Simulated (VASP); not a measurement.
# TePt (R-3m) in VASP: notebook, part 4 of 7

VASP 6.6.1. The steps go on from the part before.

## Step 43: Equation of state, LDA, 23.33 Å³/atom

File INCAR:

```
PREC = Accurate ; ENCUT = 340
EDIFF = 1E-7 ; ISMEAR = 0
SIGMA = 0.05 ; LREAL = False
LASPH = True ; NELM = 100
ALGO = Normal ; ISIF = 2
LWAVE = False ; LCHARG = False
GGA = CA ; ADDGRID = False
```

File KPOINTS:

```
Automatic mesh
0
Gamma
  6 6 6
```

File POSCAR:

```
TePt
1.0
    2.0011868688      1.1553857774      6.7269885947
   -2.0011868688      1.1553857774      6.7269885947
    0.0000000000     -2.3107715549      6.7269885947
Pt Te
2 2
Direct
    0.1296666667      0.1296666667      0.1296666667
    0.8703333333      0.8703333333      0.8703333333
    0.4020000000      0.4020000000      0.4020000000
    0.5980000000      0.5980000000      0.5980000000
```

Command:

```bash
cat potpaw_LDA.64/Pt/POTCAR potpaw_LDA.64/Te/POTCAR > POTCAR
mpirun -np 1 vasp_std > vasp.out
```

It took 63 s on 1 thread of Intel Xeon 6975P-C (Granite Rapids), shared host; peak memory 0.24 GiB.

The run converged, but some of its settings lie outside the range that counts as converged, so its numbers aren't taken as properties of the crystal.

What came out:

```
Free energy            : -23.9285 eV
Pressure               : -6.3 GPa
Largest force          : 0.443 eV/Å
Band gap on the k mesh : none (metal or under the smearing width)
```

## Step 44: Equation of state, LDA, 21.97 Å³/atom

Changes to INCAR since step 43:

```diff
@@ -1,2 +1,2 @@
-PREC = Accurate ; ENCUT = 340
+PREC = Accurate ; ENCUT = 520
 EDIFF = 1E-7 ; ISMEAR = 0
```

File KPOINTS:

```
Automatic mesh
0
Gamma
  5 5 5
```

File POSCAR:

```
TePt
1.0
    1.9615489382      1.1325008075      6.5937457119
   -1.9615489382      1.1325008075      6.5937457119
    0.0000000000     -2.2650016150      6.5937457119
Pt Te
2 2
Direct
    0.1296666667      0.1296666667      0.1296666667
    0.8703333333      0.8703333333      0.8703333333
    0.4020000000      0.4020000000      0.4020000000
    0.5980000000      0.5980000000      0.5980000000
```

Command:

```bash
cat potpaw_LDA.64/Pt/POTCAR potpaw_LDA.64/Te/POTCAR > POTCAR
mpirun -np 1 vasp_std > vasp.out
```

Run time: 73 s. Hardware: 1 thread of Intel Xeon 6975P-C (Granite Rapids), shared host; peak memory 0.3 GiB.

These settings aren't checked as converged: the numbers below hold their error.

What came out:

```yaml
Free_energy: -24.0552 eV
Pressure: 1.4 GPa
Largest_force: 0.230 eV/Å
Band_gap_on_the_k_mesh: none (metal or under the smearing width)
```

Caveat: the k mesh is coarse (spacing up to 0.38 Å⁻¹), so the values aren't converged.

## Step 45: Equation of state, LDA, 23.33 Å³/atom

INCAR is that of step 44.

KPOINTS is that of step 44.

File POSCAR:

```
TePt
1.0
    2.0011868688      1.1553857774      6.7269885947
   -2.0011868688      1.1553857774      6.7269885947
    0.0000000000     -2.3107715549      6.7269885947
Pt Te
2 2
Direct
    0.1296666667      0.1296666667      0.1296666667
    0.8703333333      0.8703333333      0.8703333333
    0.4020000000      0.4020000000      0.4020000000
    0.5980000000      0.5980000000      0.5980000000
```

Potentials or basis: VASP PAW LDA potentials, release 64 (Pt, Te).

Command:

```bash
cat potpaw_LDA.64/Pt/POTCAR potpaw_LDA.64/Te/POTCAR > POTCAR
mpirun -np 1 vasp_std > vasp.out
```

Wall time 66 s (1 thread of Intel Xeon 6975P-C (Granite Rapids), shared host); peak memory 0.28 GiB.

These settings aren't checked as converged: the numbers below hold their error.

What came out:

```
Free energy            : -23.9665 eV
Pressure               : -6.3 GPa
Largest force          : 0.503 eV/Å
Band gap on the k mesh : none (metal or under the smearing width)
```

Caveat: the k mesh is coarse (spacing up to 0.37 Å⁻¹), so the values aren't converged.

## Step 46: Equation of state, LDA, 21.97 Å³/atom

Changes to INCAR since step 45:

```diff
@@ -1,2 +1,2 @@
-PREC = Accurate ; ENCUT = 520
+PREC = Accurate ; ENCUT = 280
 EDIFF = 1E-7 ; ISMEAR = 0
```

File KPOINTS:

```
Automatic mesh
0
Gamma
  7 7 7
```

File POSCAR:

```
TePt
1.0
    1.9615489382      1.1325008075      6.5937457119
   -1.9615489382      1.1325008075      6.5937457119
    0.0000000000     -2.2650016150      6.5937457119
Pt Te
2 2
Direct
    0.1296666667      0.1296666667      0.1296666667
    0.8703333333      0.8703333333      0.8703333333
    0.4020000000      0.4020000000      0.4020000000
    0.5980000000      0.5980000000      0.5980000000
```

Command:

```bash
cat potpaw_LDA.64/Pt/POTCAR potpaw_LDA.64/Te/POTCAR > POTCAR
mpirun -np 1 vasp_std > vasp.out
```

Wall time 41 s (1 thread of Intel Xeon 6975P-C (Granite Rapids), shared host); peak memory 0.2 GiB.

These settings aren't checked as converged: the numbers below hold their error.

Results:

```
Free energy            : -24.0409 eV
Pressure               : 1.3 GPa
Largest force          : 0.315 eV/Å
Band gap on the k mesh : none (metal or under the smearing width)
```

Caveat: the cutoff is under 1.25 times the usual one of these potentials, so pressure, stress and relaxed cells hold a basis-set (Pulay) error.

## Step 47: Equation of state, LDA, 23.33 Å³/atom

INCAR is that of step 46.

KPOINTS is that of step 46.

File POSCAR:

```
TePt
1.0
    2.0011868688      1.1553857774      6.7269885947
   -2.0011868688      1.1553857774      6.7269885947
    0.0000000000     -2.3107715549      6.7269885947
Pt Te
2 2
Direct
    0.1296666667      0.1296666667      0.1296666667
    0.8703333333      0.8703333333      0.8703333333
    0.4020000000      0.4020000000      0.4020000000
    0.5980000000      0.5980000000      0.5980000000
```

Command:

```bash
cat potpaw_LDA.64/Pt/POTCAR potpaw_LDA.64/Te/POTCAR > POTCAR
mpirun -np 1 vasp_std > vasp.out
```

Run time: 34 s. Hardware: 1 thread of Intel Xeon 6975P-C (Granite Rapids), shared host; peak memory 0.2 GiB.

The run converged, but some of its settings lie outside the range that counts as converged, so its numbers aren't taken as properties of the crystal.

What came out:

```
Free energy            : -23.9536 eV
Pressure               : -6.3 GPa
Largest force          : 0.395 eV/Å
Band gap on the k mesh : none (metal or under the smearing width)
```

Caveat: the cutoff is under 1.25 times the usual one of these potentials, so pressure, stress and relaxed cells hold a basis-set (Pulay) error.

## Step 48: Equation of state, LDA, 21.97 Å³/atom

Changes to INCAR since step 47:

```diff
@@ -1,2 +1,2 @@
-PREC = Accurate ; ENCUT = 280
+PREC = Accurate ; ENCUT = 220
 EDIFF = 1E-7 ; ISMEAR = 0
```

File KPOINTS:

```
Automatic mesh
0
Gamma
  8 8 8
```

File POSCAR:

```
TePt
1.0
    1.9615489382      1.1325008075      6.5937457119
   -1.9615489382      1.1325008075      6.5937457119
    0.0000000000     -2.2650016150      6.5937457119
Pt Te
2 2
Direct
    0.1296666667      0.1296666667      0.1296666667
    0.8703333333      0.8703333333      0.8703333333
    0.4020000000      0.4020000000      0.4020000000
    0.5980000000      0.5980000000      0.5980000000
```

Potentials or basis: VASP PAW LDA potentials, release 64 (Pt, Te).

Command:

```bash
cat potpaw_LDA.64/Pt/POTCAR potpaw_LDA.64/Te/POTCAR > POTCAR
mpirun -np 1 vasp_std > vasp.out
```

Run time: 32 s. Hardware: 1 thread of Intel Xeon 6975P-C (Granite Rapids), shared host; peak memory 0.18 GiB.

The run converged, but a check on its numbers failed (symmetry, net force, bounds or a known fault of this set-up), so they aren't taken as properties of the crystal.

Caveat: the cutoff lies under the usual one of these potentials, so the numbers hold a large basis-set error.

## Step 49: Equation of state, LDA, 23.33 Å³/atom

INCAR is that of step 48.

KPOINTS is that of step 48.

File POSCAR:

```
TePt
1.0
    2.0011868688      1.1553857774      6.7269885947
   -2.0011868688      1.1553857774      6.7269885947
    0.0000000000     -2.3107715549      6.7269885947
Pt Te
2 2
Direct
    0.1296666667      0.1296666667      0.1296666667
    0.8703333333      0.8703333333      0.8703333333
    0.4020000000      0.4020000000      0.4020000000
    0.5980000000      0.5980000000      0.5980000000
```

Command:

```bash
cat potpaw_LDA.64/Pt/POTCAR potpaw_LDA.64/Te/POTCAR > POTCAR
mpirun -np 1 vasp_std > vasp.out
```

It took 37 s on 1 thread of Intel Xeon 6975P-C (Granite Rapids), shared host; peak memory 0.18 GiB.

The run converged, but a check on its numbers failed (symmetry, net force, bounds or a known fault of this set-up), so they aren't taken as properties of the crystal.

Caveat: the cutoff lies under the usual one of these potentials, so the numbers hold a large basis-set error.

## Step 50: Equation of state, LDA, 21.97 Å³/atom

Changes to INCAR since step 49:

```diff
@@ -1,2 +1,2 @@
-PREC = Accurate ; ENCUT = 220
+PREC = Accurate ; ENCUT = 650
 EDIFF = 1E-7 ; ISMEAR = 0
```

File KPOINTS:

```
Automatic mesh
0
Gamma
  5 5 5
```

File POSCAR:

```
TePt
1.0
    1.9615489382      1.1325008075      6.5937457119
   -1.9615489382      1.1325008075      6.5937457119
    0.0000000000     -2.2650016150      6.5937457119
Pt Te
2 2
Direct
    0.1296666667      0.1296666667      0.1296666667
    0.8703333333      0.8703333333      0.8703333333
    0.4020000000      0.4020000000      0.4020000000
    0.5980000000      0.5980000000      0.5980000000
```

Command:

```bash
cat potpaw_LDA.64/Pt/POTCAR potpaw_LDA.64/Te/POTCAR > POTCAR
mpirun -np 1 vasp_std > vasp.out
```

Run time: 73 s. Hardware: 1 thread of Intel Xeon 6975P-C (Granite Rapids), shared host; peak memory 0.38 GiB.

These settings aren't checked as converged: the numbers below hold their error.

Results:

- Free energy: -24.0556 eV
- Pressure: 1.5 GPa
- Largest force: 0.230 eV/Å
- Band gap on the k mesh: none (metal or under the smearing width)

Caveat: the k mesh is coarse (spacing up to 0.38 Å⁻¹), so the values aren't converged.

## Step 51: Equation of state, LDA, 23.33 Å³/atom

INCAR is that of step 50.

KPOINTS is that of step 50.

File POSCAR:

```
TePt
1.0
    2.0011868688      1.1553857774      6.7269885947
   -2.0011868688      1.1553857774      6.7269885947
    0.0000000000     -2.3107715549      6.7269885947
Pt Te
2 2
Direct
    0.1296666667      0.1296666667      0.1296666667
    0.8703333333      0.8703333333      0.8703333333
    0.4020000000      0.4020000000      0.4020000000
    0.5980000000      0.5980000000      0.5980000000
```

Potentials or basis: VASP PAW LDA potentials, release 64 (Pt, Te).

Command:

```bash
cat potpaw_LDA.64/Pt/POTCAR potpaw_LDA.64/Te/POTCAR > POTCAR
mpirun -np 1 vasp_std > vasp.out
```

Run time: 70 s. Hardware: 1 thread of Intel Xeon 6975P-C (Granite Rapids), shared host; peak memory 0.35 GiB.

These settings aren't checked as converged: the numbers below hold their error.

What came out:

| Item | Value |
| --- | --- |
| Free energy | -23.9668 eV |
| Pressure | -6.2 GPa |
| Largest force | 0.503 eV/Å |
| Band gap on the k mesh | none (metal or under the smearing width) |

Caveat: the k mesh is coarse (spacing up to 0.37 Å⁻¹), so the values aren't converged.

## Step 52: Equation of state, LDA, 21.97 Å³/atom

Changes to INCAR since step 51:

```diff
@@ -1,2 +1,2 @@
-PREC = Accurate ; ENCUT = 650
+PREC = Accurate ; ENCUT = 460
 EDIFF = 1E-7 ; ISMEAR = 0
```

File KPOINTS:

```
Automatic mesh
0
Gamma
  6 6 6
```

File POSCAR:

```
TePt
1.0
    1.9615489382      1.1325008075      6.5937457119
   -1.9615489382      1.1325008075      6.5937457119
    0.0000000000     -2.2650016150      6.5937457119
Pt Te
2 2
Direct
    0.1296666667      0.1296666667      0.1296666667
    0.8703333333      0.8703333333      0.8703333333
    0.4020000000      0.4020000000      0.4020000000
    0.5980000000      0.5980000000      0.5980000000
```

Command:

```bash
cat potpaw_LDA.64/Pt/POTCAR potpaw_LDA.64/Te/POTCAR > POTCAR
mpirun -np 1 vasp_std > vasp.out
```

It took 69 s on 1 thread of Intel Xeon 6975P-C (Granite Rapids), shared host; peak memory 0.3 GiB.

These settings aren't checked as converged: the numbers below hold their error.

Results:

- Free energy: -24.0098 eV
- Pressure: 1.6 GPa
- Largest force: 0.268 eV/Å
- Band gap on the k mesh: none (metal or under the smearing width)

## Step 53: Equation of state, LDA, 23.33 Å³/atom

INCAR is that of step 52.

KPOINTS is that of step 52.

File POSCAR:

```
TePt
1.0
    2.0011868688      1.1553857774      6.7269885947
   -2.0011868688      1.1553857774      6.7269885947
    0.0000000000     -2.3107715549      6.7269885947
Pt Te
2 2
Direct
    0.1296666667      0.1296666667      0.1296666667
    0.8703333333      0.8703333333      0.8703333333
    0.4020000000      0.4020000000      0.4020000000
    0.5980000000      0.5980000000      0.5980000000
```

Command:

```bash
cat potpaw_LDA.64/Pt/POTCAR potpaw_LDA.64/Te/POTCAR > POTCAR
mpirun -np 1 vasp_std > vasp.out
```

It took 75 s on 1 thread of Intel Xeon 6975P-C (Granite Rapids), shared host; peak memory 0.28 GiB.

The run converged, but some of its settings lie outside the range that counts as converged, so its numbers aren't taken as properties of the crystal.

What came out:

```yaml
Free_energy: -23.9275 eV
Pressure: -6.0 GPa
Largest_force: 0.443 eV/Å
Band_gap_on_the_k_mesh: none (metal or under the smearing width)
```

## Step 54: Equation of state, LDA, 21.97 Å³/atom

Changes to INCAR since step 53:

```diff
@@ -2,3 +2,3 @@
 EDIFF = 1E-7 ; ISMEAR = 0
-SIGMA = 0.05 ; LREAL = False
+SIGMA = 0.5 ; LREAL = False
 LASPH = True ; NELM = 100
```

KPOINTS is that of step 53.

File POSCAR:

```
TePt
1.0
    1.9615489382      1.1325008075      6.5937457119
   -1.9615489382      1.1325008075      6.5937457119
    0.0000000000     -2.2650016150      6.5937457119
Pt Te
2 2
Direct
    0.1296666667      0.1296666667      0.1296666667
    0.8703333333      0.8703333333      0.8703333333
    0.4020000000      0.4020000000      0.4020000000
    0.5980000000      0.5980000000      0.5980000000
```

Potentials or basis: VASP PAW LDA potentials, release 64 (Pt, Te).

Command:

```bash
cat potpaw_LDA.64/Pt/POTCAR potpaw_LDA.64/Te/POTCAR > POTCAR
mpirun -np 1 vasp_std > vasp.out
```

Run time: 77 s. Hardware: 1 thread of Intel Xeon 6975P-C (Granite Rapids), shared host; peak memory 0.3 GiB.

The run converged, but some of its settings lie outside the range that counts as converged, so its numbers aren't taken as properties of the crystal.

What came out:

| Property | Result |
| --- | --- |
| Free energy | -24.1310 eV |
| Pressure | 1.8 GPa |
| Largest force | 0.335 eV/Å |
| Band gap on the k mesh | none (metal or under the smearing width) |

## Step 55: Equation of state, LDA, 23.33 Å³/atom

INCAR is that of step 54.

KPOINTS is that of step 54.

File POSCAR:

```
TePt
1.0
    2.0011868688      1.1553857774      6.7269885947
   -2.0011868688      1.1553857774      6.7269885947
    0.0000000000     -2.3107715549      6.7269885947
Pt Te
2 2
Direct
    0.1296666667      0.1296666667      0.1296666667
    0.8703333333      0.8703333333      0.8703333333
    0.4020000000      0.4020000000      0.4020000000
    0.5980000000      0.5980000000      0.5980000000
```

Command:

```bash
cat potpaw_LDA.64/Pt/POTCAR potpaw_LDA.64/Te/POTCAR > POTCAR
mpirun -np 1 vasp_std > vasp.out
```

It took 74 s on 1 thread of Intel Xeon 6975P-C (Granite Rapids), shared host; peak memory 0.27 GiB.

The run converged, but some of its settings lie outside the range that counts as converged, so its numbers aren't taken as properties of the crystal.

What came out:

- Free energy: -24.0554 eV
- Pressure: -5.8 GPa
- Largest force: 0.377 eV/Å
- Band gap on the k mesh: none (metal or under the smearing width)

## Step 56: Equation of state, LDA, 21.97 Å³/atom

Changes to INCAR since step 55:

```diff
@@ -2,3 +2,3 @@
 EDIFF = 1E-7 ; ISMEAR = 0
-SIGMA = 0.5 ; LREAL = False
+SIGMA = 0.2 ; LREAL = False
 LASPH = True ; NELM = 100
```

KPOINTS is that of step 55.

File POSCAR:

```
TePt
1.0
    1.9615489382      1.1325008075      6.5937457119
   -1.9615489382      1.1325008075      6.5937457119
    0.0000000000     -2.2650016150      6.5937457119
Pt Te
2 2
Direct
    0.1296666667      0.1296666667      0.1296666667
    0.8703333333      0.8703333333      0.8703333333
    0.4020000000      0.4020000000      0.4020000000
    0.5980000000      0.5980000000      0.5980000000
```

Command:

```bash
cat potpaw_LDA.64/Pt/POTCAR potpaw_LDA.64/Te/POTCAR > POTCAR
mpirun -np 1 vasp_std > vasp.out
```

Run time: 75 s. Hardware: 1 thread of Intel Xeon 6975P-C (Granite Rapids), shared host; peak memory 0.3 GiB.

The run converged, but some of its settings lie outside the range that counts as converged, so its numbers aren't taken as properties of the crystal.

What came out:

| Item | Value |
| --- | --- |
| Free energy | -24.0347 eV |
| Pressure | 1.7 GPa |
| Largest force | 0.273 eV/Å |
| Band gap on the k mesh | none (metal or under the smearing width) |

## Step 57: Equation of state, LDA, 23.33 Å³/atom

INCAR is that of step 56.

KPOINTS is that of step 56.

File POSCAR:

```
TePt
1.0
    2.0011868688      1.1553857774      6.7269885947
   -2.0011868688      1.1553857774      6.7269885947
    0.0000000000     -2.3107715549      6.7269885947
Pt Te
2 2
Direct
    0.1296666667      0.1296666667      0.1296666667
    0.8703333333      0.8703333333      0.8703333333
    0.4020000000      0.4020000000      0.4020000000
    0.5980000000      0.5980000000      0.5980000000
```

Potentials or basis: VASP PAW LDA potentials, release 64 (Pt, Te).

Command:

```bash
cat potpaw_LDA.64/Pt/POTCAR potpaw_LDA.64/Te/POTCAR > POTCAR
mpirun -np 1 vasp_std > vasp.out
```

Wall time 66 s (1 thread of Intel Xeon 6975P-C (Granite Rapids), shared host); peak memory 0.28 GiB.

These settings aren't checked as converged: the numbers below hold their error.

What came out:

| Item | Value |
| --- | --- |
| Free energy | -23.9536 eV |
| Pressure | -6.0 GPa |
| Largest force | 0.437 eV/Å |
| Band gap on the k mesh | none (metal or under the smearing width) |

## Step 58: Equation of state, LDA, 21.97 Å³/atom

Changes to INCAR since step 57:

```diff
@@ -2,3 +2,3 @@
 EDIFF = 1E-7 ; ISMEAR = 0
-SIGMA = 0.2 ; LREAL = False
+SIGMA = 0.1 ; LREAL = False
 LASPH = True ; NELM = 100
```

KPOINTS is that of step 57.

File POSCAR:

```
TePt
1.0
    1.9615489382      1.1325008075      6.5937457119
   -1.9615489382      1.1325008075      6.5937457119
    0.0000000000     -2.2650016150      6.5937457119
Pt Te
2 2
Direct
    0.1296666667      0.1296666667      0.1296666667
    0.8703333333      0.8703333333      0.8703333333
    0.4020000000      0.4020000000      0.4020000000
    0.5980000000      0.5980000000      0.5980000000
```

Command:

```bash
cat potpaw_LDA.64/Pt/POTCAR potpaw_LDA.64/Te/POTCAR > POTCAR
mpirun -np 1 vasp_std > vasp.out
```

Run time: 71 s. Hardware: 1 thread of Intel Xeon 6975P-C (Granite Rapids), shared host; peak memory 0.3 GiB.

The run converged, but some of its settings lie outside the range that counts as converged, so its numbers aren't taken as properties of the crystal.

Results:

```yaml
Free_energy: -24.0157 eV
Pressure: 1.6 GPa
Largest_force: 0.265 eV/Å
Band_gap_on_the_k_mesh: none (metal or under the smearing width)
```

## Step 59: Equation of state, LDA, 23.33 Å³/atom

INCAR is that of step 58.

KPOINTS is that of step 58.

File POSCAR:

```
TePt
1.0
    2.0011868688      1.1553857774      6.7269885947
   -2.0011868688      1.1553857774      6.7269885947
    0.0000000000     -2.3107715549      6.7269885947
Pt Te
2 2
Direct
    0.1296666667      0.1296666667      0.1296666667
    0.8703333333      0.8703333333      0.8703333333
    0.4020000000      0.4020000000      0.4020000000
    0.5980000000      0.5980000000      0.5980000000
```

Command:

```bash
cat potpaw_LDA.64/Pt/POTCAR potpaw_LDA.64/Te/POTCAR > POTCAR
mpirun -np 1 vasp_std > vasp.out
```

Run time: 56 s. Hardware: 1 thread of Intel Xeon 6975P-C (Granite Rapids), shared host; peak memory 0.28 GiB.

These settings aren't checked as converged: the numbers below hold their error.

What came out:

| Item | Value |
| --- | --- |
| Free energy | -23.9340 eV |
| Pressure | -6.0 GPa |
| Largest force | 0.449 eV/Å |
| Band gap on the k mesh | none (metal or under the smearing width) |

## Step 60: Equation of state, LDA, 21.97 Å³/atom

Changes to INCAR since step 59:

```diff
@@ -2,3 +2,3 @@
 EDIFF = 1E-7 ; ISMEAR = 0
-SIGMA = 0.1 ; LREAL = False
+SIGMA = 0.01 ; LREAL = False
 LASPH = True ; NELM = 100
```

KPOINTS is that of step 59.

File POSCAR:

```
TePt
1.0
    1.9615489382      1.1325008075      6.5937457119
   -1.9615489382      1.1325008075      6.5937457119
    0.0000000000     -2.2650016150      6.5937457119
Pt Te
2 2
Direct
    0.1296666667      0.1296666667      0.1296666667
    0.8703333333      0.8703333333      0.8703333333
    0.4020000000      0.4020000000      0.4020000000
    0.5980000000      0.5980000000      0.5980000000
```

Potentials or basis: VASP PAW LDA potentials, release 64 (Pt, Te).

Command:

```bash
cat potpaw_LDA.64/Pt/POTCAR potpaw_LDA.64/Te/POTCAR > POTCAR
mpirun -np 1 vasp_std > vasp.out
```

Wall time 75 s (1 thread of Intel Xeon 6975P-C (Granite Rapids), shared host); peak memory 0.29 GiB.

These settings aren't checked as converged: the numbers below hold their error.

Results:

| Quantity | Value |
| --- | --- |
| Free energy | -24.0080 eV |
| Pressure | 1.6 GPa |
| Largest force | 0.255 eV/Å |
| Band gap on the k mesh | none (metal or under the smearing width) |

(Continued in part 5 of 7.)
